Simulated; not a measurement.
Bi2Pd (Urvantsevite):

```
Bi Pd
1.0
    -1.68100    1.68100    6.49150
     1.68100   -1.68100    6.49150
     1.68100    1.68100   -6.49150
Bi Pd
2 1
Direct
  0.63700 0.63700 0.00000
  0.36300 0.36300 0.00000
  0.00000 0.00000 0.00000
```

- Program: an electronic-structure code
- Task: relaxation of cell and atoms
- Functional: LDA
- Potentials or basis: built-in PAW
- Cutoff: 420 eV (not typed: the program's choice for these potentials)
- k mesh: 11 × 11 × 11
- Occupations: fermi-dirac, width 0.05 eV
- Spin: no spin polarisation

At the start: volume 24.46 Å³/atom.

**Question.** Where does the relaxation end?

**Answer.** It ends after 5 steps and the volume is 23.51 Å³/atom (-3.9 %); space group I4/mmm (No. 139, to 0.05 Å).

Step by step:
| step | energy change (eV) | largest force (eV/Å) | volume (Å³) |
| --- | --- | --- | --- |
| 1 | 0.0000 | 0.2832 | 73.37 |
| 2 | -0.0350 | 0.0265 | 70.79 |
| 3 | -0.0354 | 0.0038 | 70.50 |
| 4 | -0.0354 | 0.0016 | 70.53 |
| 5 | -0.0349 | 0.0014 | 70.53 |

Final structure:
```yaml
crystal:
  lattice:
    - [-1.66492, 1.66492, 6.36081]
    - [1.66492, -1.66492, 6.36081]
    - [1.66492, 1.66492, -6.36081]
  atoms:
    - { symbol: Bi, position: [0.63665, 0.63665, 0.00000] }
    - { symbol: Bi, position: [0.36335, 0.36335, 0.00000] }
    - { symbol: Pd, position: [0.00000, 0.00000, 0.00000] }
```

Caveat: the plane-wave basis is chosen anew once the cell has moved, so the energies of steps on either side of that aren't comparable; the PAW data sets come from PBE, with cores solved anew for the run's functional, which leaves a small shift of forces and pressure.

The LDA cell relaxation behind this (3 atoms in its input) needed 24 s of wall time on 2 threads of Intel Xeon Platinum 8375C (Ice Lake), with a peak memory of 0.57 GiB. Launch command: `dft run input.yaml --threads 2 --pin off --max-ram 5632MiB --backend cpu --events-out ev --progress --plain --runs-dir out`. The host was shared, and the program was a development build.
